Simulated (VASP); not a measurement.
Here is a VASP 6.6.1 calculation.

INCAR

```
ALGO     = Normal         # electronic algorithm
EDIFF    = 1E-7           # SCF threshold, eV
ENCUT    = 520            # plane-wave cutoff, eV
GGA      = PE             # functional
ISIF     = 2              # what is computed and relaxed
ISMEAR   = -1             # smearing method
LASPH    = T              # aspherical terms in the spheres
LCHARG   = T              # write CHGCAR
LELF     = T              # ELF
LREAL    = F              # projectors in reciprocal space
LVHAR    = T            
LWAVE    = F              # write WAVECAR
NBANDS   = 35             # bands
NELM     = 80             # most SCF steps
PREC     = Accurate       # precision mode
SIGMA    = 0.05           # smearing width, eV
```

File KPOINTS:

```
k-points
0
Gamma
  8 8 3
```

The input POSCAR:

```
SnS2
1.0
    3.6758468805      0.0000000000      0.0000000000
   -1.8379234402      3.1833767789      0.0000000000
    0.0000000000      0.0000000000     12.3389486200
Sn S
2 4
Direct
    0.6666666667      0.3333333333      0.1250100700
    0.3333333333      0.6666666667      0.6250100700
    0.0000000000      0.0000000000      0.5065878100
    0.0000000000      0.0000000000      0.0065878100
    0.3333333333      0.6666666667      0.2434041200
    0.6666666667      0.3333333333      0.7434041200
```

Potentials or basis: VASP PAW PBE potentials, release 64 (Sn_d, S).

Launch:

```bash
$ cat potpaw_PBE.64/Sn_d/POTCAR potpaw_PBE.64/S/POTCAR > POTCAR
$ mpirun -np 1 vasp_std > vasp.out
```

Task: Predict the largest force.

Result: 0.226 eV/Å.

Task: Estimate the pressure.

Result: 2.1 GPa.

Task: Estimate the band gap on the k mesh.

Result: 1.42 eV, indirect (least direct gap 1.63 eV).

Forces on the atoms (eV/Å):
```
Sn   0.000  0.000  0.001
Sn   0.000  0.000  0.001
S    0.000  0.000 -0.226
S    0.000  0.000 -0.226
S    0.000  0.000  0.224
S    0.000  0.000  0.224
```

Caveat: spin-orbit coupling is left out, which moves the levels of the heavy elements; an odd mesh through Γ misses points on the zone boundary, where band edges often lie; this functional lacks dispersion, which binds the layers, so the pressure and a relaxed spacing across them are unreliable.

The PBE single point behind this (6 atoms in its input) needed 89 s of wall time on one MPI rank of Intel Xeon Platinum 8488C (Sapphire Rapids). The host was shared with other jobs.
